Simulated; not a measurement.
# ZnO: moving O off its site

ZnO, P6_3mc, a = 3.279 Å, c = 5.293 Å. The program: PBE, PAW, 420 eV, Γ-centred 12×12×6 mesh on 4 atoms, Gaussian smearing 0.05 eV; no spin polarisation.

```
CELL_PARAMETERS angstrom
3.27948 0.00000 0.00000
-1.63974 2.84011 0.00000
0.00000 0.00000 5.29313
ATOMIC_POSITIONS crystal
Zn 0.33333 0.66667 0.00150
Zn 0.66667 0.33333 0.50150
O 0.33333 0.66667 0.38060
O 0.66667 0.33333 0.88060
```

Atom 3 (O) moves by x along the unit vector (0.000, 1.000, 0.000), with its periodic images; all else is held. y is the free energy of the cell over the start, F the force along the path summed over the moved atoms.

```
 x (Å) y (meV) F (eV/Å)
-0.200        ?         ?
-0.150     64.9      0.78
-0.100     30.9      0.57
-0.050      8.3      0.32
 0.000      0.0      0.00
 0.050      9.6     -0.40
 0.100     41.3     -0.89
 0.150    100.3     -1.50
 0.175    142.0     -1.85
 0.200    193.1     -2.24
```

Task: Fit y = c2 x² + c3 x³ + c4 x⁴ to the energies of the other rows, give the force constant, and predict energy and force of the missing row.

Result: Least squares on the rows shown. y = 3541.6 x² + 5246.2 x³ + 5871.7 x⁴. The force constant is 2 c2 = 7.08 eV/Å² (for all images moving together, not for a lone atom). The force −dy/dx at the missing row is 0.97 eV/Å (computed 0.94). At x = -0.200 the fit asked for gives 109.1 meV. The run gave 107.9 meV, so the fit is 1.2 meV too high, a small miss on the scale of the series.

Cost: 10 runs of about 2.9 core-minutes in all, on Intel Xeon Platinum 8488C (Sapphire Rapids) (shared hosts).